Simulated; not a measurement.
CsEuCl3:

```
Eu Cs Cl
1.0
     5.58800    0.00000    0.00000
     0.00000    5.58800    0.00000
     0.00000    0.00000    5.61900
Eu Cs Cl
1 1 3
Direct
  0.50000 0.50000 0.51200
  0.00000 0.00000 0.00000
  0.50000 0.00000 0.50000
  0.00000 0.50000 0.50000
  0.50000 0.50000 0.97400
```

Measurements of this composition are mostly on another form, of space group No. 127.

* Program: an electronic-structure code
* Task: single point
* Functional: PBE
* Potentials or basis: built-in PAW
* Cutoff: 420 eV (not typed: the program's choice for these potentials)
* k mesh: 5 × 5 × 5
* Occupations: fermi-dirac, width 0.05 eV
* Spin: collinear spin, ferromagnetic start
* Starting moments: [7.0, 0.0, 0.0, 0.0, 0.0] μB

On this cell: pressure 1.4 GPa; largest force 1.262 eV/Å; net moment 7.00 μB per cell; site moments Eu +6.74; Cs +0.00; Cl -0.01 μB; band gap on the k mesh 0.61 eV, direct.

The same run follows on a disturbed copy (atoms moved at random, drawn with an rms of 0.05 Å):

```
Eu Cs Cl
1.0
     5.58800    0.00000    0.00000
     0.00000    5.58800    0.00000
     0.00000    0.00000    5.61900
Eu Cs Cl
1 1 3
Direct
  0.50378 0.50217 0.50642
  0.00041 0.00320 0.99583
  0.49529 0.98557 0.49078
  0.00303 0.49791 0.50943
  0.50859 0.50296 0.98091
```

What changes?

The energy moves by -8.3 meV/atom; pressure 1.3 GPa; largest force 0.807 eV/Å; net moment 7.00 μB per cell; site moments Eu +6.76; Cs +0.00; Cl -0.01 μB; band gap on the k mesh 0.62 eV, direct.

Forces on the atoms (eV/Å):
```
Eu  -0.023 -0.445 -0.674
Cs   0.006 -0.013  0.000
Cl   0.006  0.553 -0.058
Cl   0.011 -0.047 -0.067
Cl  -0.001 -0.048  0.799
```

Stress tensor (GPa, compression positive):
```
 1.10 -0.02  0.01
-0.02  1.29 -0.04
 0.01 -0.04  1.38
```

Caveats: odd divisions of the mesh miss points on the zone boundary, where band edges often lie, so the gap on the mesh can be too wide; spin-orbit coupling is left out, which moves the levels of the heavy elements; a cell with one magnetic atom can't hold antiferromagnetic order, which such compounds often take; without U or exact exchange the f levels are misplaced, which can shift volumes; forces of over 1 eV/Å show positions far from the minimum, so gaps and moduli don't describe the material at rest (some runs).

A k mesh can miss the band edges.

Time and hardware: of two timed runs behind this (PBE single point; inputs of 5 atoms), the shorter needed 17 s of wall time and the longer 60 s, on 2 threads of Arm Neoverse V2. Launch command: `dft run input.yaml --threads 2 --pin off --max-ram 5120MiB --backend cpu --events-out ev --progress --plain --runs-dir out`. The hosts were shared with other jobs. The program was a development build.
